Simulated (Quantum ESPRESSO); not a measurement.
CsI in Quantum ESPRESSO: convergence with number of bands

CsI:

```
Cs I
1.0
     0.00000    3.90508    3.90508
     3.90508    0.00000    3.90508
     3.90508    3.90508    0.00000
Cs I
1 1
Direct
  0.00000 0.00000 0.00000
  0.50000 0.50000 0.50000
```

The cell comes from a database or a generator and needn't be the stable form of this composition.

```yaml
Program: Quantum ESPRESSO 7.5
Task: single point
Functional: PBE
Potentials_or_basis: PseudoDojo 0.4 FR PBE standard
Cutoff: 952 eV
Density_cutoff: 3810 eV
k_mesh: 6 × 6 × 6
Occupations: gaussian, width 0.05 eV
Spin: spin-orbit coupling, no magnetisation
```

These are the settings of the first run; the series varies number of bands, with any setting tied to it.

Hardware: 1 thread of Arm Neoverse V1, on a shared host.

```
number of bands  energy less the tightest run, at zero smearing (meV/atom)  SCF cycles  CPU time (s)  peak memory (GiB)
             20                                                       0.00          12           180               0.32
             21                                                       0.00          15           220               0.32
             22                                                       0.00          11           190               0.32
             24                                                       0.00          11           200               0.33
             28                                                       0.00           9           190               0.34
             36                                                       0.00           9           240               0.38
```

Against the tightest run, the energy stays within 1 meV/atom from 20 on. The tightest run that finished is the yardstick and may itself not be fully converged.
